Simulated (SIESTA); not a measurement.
SnPt3:

```
Pt Sn
1.0
     4.00000    0.00000    0.00000
     0.00000    4.00000    0.00000
     0.00000    0.00000    4.00000
Pt Sn
3 1
Cartesian
  2.0000 2.0000 0.0000
  2.0000 0.0000 2.0000
  0.0000 2.0000 2.0000
  0.0000 0.0000 0.0000
```

* Program: SIESTA 5.4.2
* Task: single point
* Functional: PBEsol
* Potentials or basis: PseudoDojo 0.4 standard (PBEsol files)
* Basis: DZP (energy shift 0.003 Ry; two zetas on semicore shells)
* Grid cutoff: 800 Ry
* Energy shift: 0.003 Ry
* k mesh: 7 × 7 × 7
* Occupations: fermi-dirac, width 0.05 eV
* Spin: no spin polarisation

On this cell: pressure 4.0 GPa; largest force zero by symmetry; band gap on the k mesh none (metal or under the smearing width).

The same run follows on a disturbed copy (atoms moved at random, drawn with an rms of 0.05 Å):

```
Pt Sn
1.0
     4.00000    0.00000    0.00000
     0.00000    4.00000    0.00000
     0.00000    0.00000    4.00000
Pt Sn
3 1
Cartesian
  2.0216 1.9885 0.0463
  2.0293 0.0312 2.0172
  0.0097 2.0185 1.9713
  -0.0273 0.0172 -0.0333
```

Task: What changes?

Result: The energy (extrapolated to zero smearing) moves by +11.1 meV/atom; pressure 4.6 GPa; largest force 0.804 eV/Å; band gap on the k mesh none (metal or under the smearing width).

Forces on the atoms (eV/Å):
```
Pt  -0.366  0.401 -0.593
Pt  -0.430 -0.380  0.057
Pt   0.322  0.159  0.432
Sn   0.473 -0.180  0.105
```

Stress tensor (GPa, compression positive):
```
 4.75 -0.06  0.27
-0.06  4.35 -0.08
 0.27 -0.08  4.80
```

Caveats: short orbitals over semicore shells can move pressures by several GPa; the basis of atomic orbitals isn't converged, which shifts pressures, moduli and gaps.

Two timed runs behind this (PBEsol single point; inputs of 4 atoms) took 1.9 min of wall time each, on one thread of Arm Neoverse V2. Launch command: `siesta < SnPt3.fdf > SnPt3.out 2>&1`. The hosts were shared with other jobs.
